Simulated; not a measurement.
# OsSi: how the free axis answers a strain

OsSi, Pm-3m, a = 2.936 Å. The structure is a Materials Project entry; whether it is the stable form wasn't checked. The program: r2SCAN, PAW, 500 eV, Γ-centred 14×14×14 mesh on 2 atoms, Gaussian smearing 0.10 eV; no spin polarisation. Series: biaxial strain in the a-b plane, c and atoms relaxed; x is the strain in per cent. y is the change of c in per cent of 2.936 Å.

| x (%) | y (%) |
| --- | --- |
| -6.0 | 5.26 |
| -4.0 | 2.63 |
| -2.0 | 1.17 |
| 0.0 | 0.00 |
| 2.0 | -0.98 |
| 4.0 | -1.79 |
| 6.0 | ? |

Problem. Fit y = c1 x + c2 x² to the other rows, say what c1 measures, and predict the missing y.

Solution. Least squares on the rows shown. y = −0.5853 x + 0.04192 x². With no stress along c, c1 = −2C12/C11 = -0.585. With a term in x³ added, the coefficient of x becomes -0.4668, 20 % less, which shows how far this figure hangs on the form. At x = 6.0 the fit asked for gives -2.00 %. The run gave -2.53 %, so the fit is 0.53 % too high, 6.8 % of the span of the series, against an rms of 0.22 % on the fitted rows. The row lies outside the fitted range. With a term in x³ added, a fit to the same known rows predicts -3.17 %, which misses by about as much or more on the other side: the known rows don't fix the higher terms.

Spin–orbit coupling is left out, which can shift energies with elements as heavy as these.

Wall-clock times with 2 atoms in the input, where recorded: r2SCAN single point, 6.6 s; r2SCAN cell relaxation (6 runs), 29 to 43 s each. They ran on one thread (processor not recorded). This isn't a like-for-like benchmark. The program was a development build.
